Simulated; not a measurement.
Al7C3N3: Electrostatic potentials at the C nuclei

Cell: a computed structure from the Materials Project (it need not be an observed phase).

```
CELL_PARAMETERS angstrom
3.25137 0.00000 0.00000
-1.62568 2.81577 0.00000
0.00000 0.00000 32.07934
ATOMIC_POSITIONS crystal
Al 0.00000 0.00000 0.61111
Al 0.00000 0.00000 0.39173
Al 0.00000 0.00000 0.11111
Al 0.33333 0.66667 0.68362
Al 0.33333 0.66667 0.96985
Al 0.00000 0.00000 0.24137
Al 0.33333 0.66667 0.53165
Al 0.33333 0.66667 0.81296
Al 0.00000 0.00000 0.89173
Al 0.66667 0.33333 0.46985
Al 0.66667 0.33333 0.03165
Al 0.66667 0.33333 0.31296
Al 0.66667 0.33333 0.18362
Al 0.00000 0.00000 0.74137
C 0.66667 0.33333 0.25197
C 0.00000 0.00000 0.49980
C 0.33333 0.66667 0.75197
C 0.00000 0.00000 0.99980
C 0.00000 0.00000 0.67120
C 0.00000 0.00000 0.17120
N 0.33333 0.66667 0.91212
N 0.66667 0.33333 0.41212
N 0.00000 0.00000 0.33401
N 0.00000 0.00000 0.83401
N 0.66667 0.33333 0.08851
N 0.33333 0.66667 0.58851
```

Atoms are numbered from 1 in the order listed; like atoms form one site, named after its first atom.

The numbers come from a DFT calculation (r2SCAN, plane waves and PAW, scalar-relativistic, 500 eV cutoff, Γ-centred 12×12×1 k-points, Fermi–Dirac smearing 0.05 eV).

The potential at a nucleus is that of all electrons and the other nuclei. A higher potential binds the core electrons more strongly, so differences between sites of one element are the initial-state part of core-level shifts.

Task: Rank the C sites by the potential at the nucleus, lowest first, and give each against the lowest.
A. atom 16: 6 Al at 2.11–2.14 Å
B. atom 15: 5 Al at 1.91–2.19 Å
C. atom 19: 5 Al at 1.92–2.25 Å

Result: B (0.00 V), C (0.11 V), A (4.20 V).

Run time: the run behind this (26 atoms in its input) took 2.1 min on one thread of Arm Neoverse V2. Launch command: `dft run input.yaml --threads 1 --pin off --max-ram 2560MiB --backend cpu --events-out ev --progress --plain --runs-dir out`. The host was shared, and the program was a development build.
